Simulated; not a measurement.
## Relaxing EuPtAs

The computed numbers are results of PBE+U (U_eff = 6 eV on Eu 4f), scalar-relativistic (collinear spin) in a plane-wave PAW code at 420 eV, 8×8×8 k-mesh, Gaussian smearing of 0.05 eV. The datasets are the program's generated set soft_2.

The chain of runs began from a structure of the Materials Project database, expanded in volume; all values here are this work's own. Such entries can be computed or ordered models and not known phases.

The start:

```
As Eu Pt
1.0
    -2.11581    2.11581    7.47321
     2.11581   -2.11581    7.47321
     2.11581    2.11581   -7.47321
As Eu Pt
2 2 2
Direct
  0.08151 0.08151 0.00000
  0.83151 0.33151 0.50000
  0.49954 0.49954 0.00000
  0.24954 0.74954 0.50000
  0.66603 0.16603 0.50000
  0.91603 0.91603 0.00000
```

Moments typed, the run going on from the state of an earlier one (μB, in the order of the atoms): 0.0, 0.0, 7.0, 7.0, 0.0, 0.0.

The first steps of the search for zero pressure:

```tsv
run	level	k-mesh	kind	V (Å³/atom)	P (GPa)	gap on the mesh (eV)	largest moment (μB)
1	PBE+U	6×6×6	fixed cell	22.30	3.4	metal	6.90
```

(1) At which volume does PBE+U reach zero pressure?

Answer:

(1) 23.24 Å³/atom, about 4.2 % over the start.

The steps that followed:

```tsv
run	level	k-mesh	kind	V (Å³/atom)	P (GPa)	E − E(final) (meV/atom)	gap on the mesh (eV)	largest moment (μB)
2	PBE+U	6×6×6	shape and atoms relaxed, volume fixed	22.30	3.4	–	metal	6.90
3	PBE+U	6×6×6	shape and atoms relaxed, volume fixed	22.80	1.4	–	metal	6.90
4	PBE+U	6×6×6	shape and atoms relaxed, volume fixed	23.19	0.0	–	metal	6.91
5	PBE+U	8×8×8	shape and atoms relaxed, volume fixed	23.19	0.2	0.0	metal	6.91
6	PBE+U	8×8×8	shape and atoms relaxed, volume fixed	23.28	-0.2	0.0	metal	6.91
7	PBE+U	8×8×8	shape and atoms relaxed, volume fixed	23.24	0.0	0.0	metal	6.91
```

The final structure (symmetry read at 0.01 Å). The structure is tetragonal, space group I4_1md (No. 109). The conventional cell has a = 4.312 Å, b = 4.312 Å, c = 14.997 Å, α = 90.00°, β = 90.00°, γ = 90.00°. As (site symmetry 2mm) has 3 Pt at 2.49 Å as nearest neighbours. Around Eu (site symmetry 2mm) lie 6 As at 3.29 to 3.32 Å and 6 Pt at 3.29 to 3.30 Å. Pt (site symmetry 2mm) is surrounded by 3 As at 2.49 Å. (Neighbours are counted to 15 % beyond the shortest distance.)

| atom | site | symmetry | x | y | z |
| --- | --- | --- | --- | --- | --- |
| As | 4a | 2mm. | 0.0000 | 0.0000 | 0.8318 |
| Eu | 4a | 2mm. | 0.0000 | 0.0000 | 0.2499 |
| Pt | 4a | 2mm. | 0.0000 | 0.5000 | 0.9154 |

- Of 2 converged starts of the open shells, 2 reached the lowest state found.
- Among 3 magnetic starts the lowest energy, to 0.5 meV/atom, came from: ferromagnetic; antiferromagnetic in the cell, signs +-. The next state (no spin polarisation) lies 2686.9 meV/atom higher.
- At the final geometry the gap, band path included, is zero (metallic) and the site spin moments are Eu 6.91 μB.
- The runs in the table took roughly 40 core-minutes.

No spin–orbit coupling, a notable omission for heavy elements. The run wasn't fully tested for a lower electronic state. Site moments are of spin, integrated over atomic spheres.
